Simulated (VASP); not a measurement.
Crystal: SnS2.

```xyz
6
Lattice="3.6758 0.0000 0.0000 -1.8379 3.1834 0.0000 0.0000 0.0000 12.3389" Properties=species:S:1:pos:R:3 pbc="T T T"
Sn    1.8379    1.0611    1.5425
Sn    0.0000    2.1223    7.7120
S     0.0000    0.0000    6.2508
S     0.0000    0.0000    0.0813
S     0.0000    2.1223    3.0034
S     1.8379    1.0611    9.1728
```

Measurements of this composition are mostly on another form, of space group No. 164.

```yaml
Program: VASP 6.6.1
Task: single point
Functional: PBE
Potentials_or_basis: VASP PAW PBE potentials, release 64 (Sn_d, S)
Cutoff: 520 eV
k_mesh: 8 × 8 × 3
Occupations: fermi-dirac, width 0.05 eV
Spin: no spin polarisation
```

On this cell: pressure 2.1 GPa; largest force 0.226 eV/Å; band gap on the k mesh 1.42 eV, indirect (least direct gap 1.63 eV).

The same run follows on a disturbed copy (atoms moved at random, drawn with an rms of 0.05 Å):

```
Sn S
1.0
     3.67585    0.00000    0.00000
    -1.83792    3.18338    0.00000
     0.00000    0.00000   12.33895
Sn S
2 4
Direct
  0.64686 0.32329 0.12556
  0.32850 0.66170 0.62293
  0.98899 0.98303 0.50954
  0.99401 0.98204 0.00460
  0.33943 0.66604 0.24321
  0.67166 0.33933 0.74538
```

Question: What changes?

Answer: The energy moves by +9.7 meV/atom; pressure 2.1 GPa; largest force 1.044 eV/Å; band gap on the k mesh 1.36 eV, indirect (least direct gap 1.59 eV).

Forces in eV/Å, atoms in the order of the input:
```
Sn   0.409  0.017 -0.414
Sn   0.043 -0.055  1.042
S    0.015  0.202 -0.839
S   -0.162  0.092  0.072
S   -0.250 -0.107  0.351
S   -0.054 -0.149 -0.212
```

Stress tensor (GPa, compression positive):
```
 2.11 -0.05 -0.22
-0.05  1.99 -0.83
-0.22 -0.83  2.27
```

Caveats: spin-orbit coupling is left out, which moves the levels of the heavy elements; an odd mesh through Γ misses points on the zone boundary, where band edges often lie; this functional lacks dispersion, which binds the layers, so the pressure and a relaxed spacing across them are unreliable (some runs).

Of two timed runs behind this (PBE single point; inputs of 6 atoms), the shorter needed 89 s of wall time and the longer 7.8 min, on one MPI rank of Intel Xeon Platinum 8488C (Sapphire Rapids). Launch command: `mpirun -np 1 vasp_std > vasp.out`. The hosts were shared with other jobs, which can slow a run.
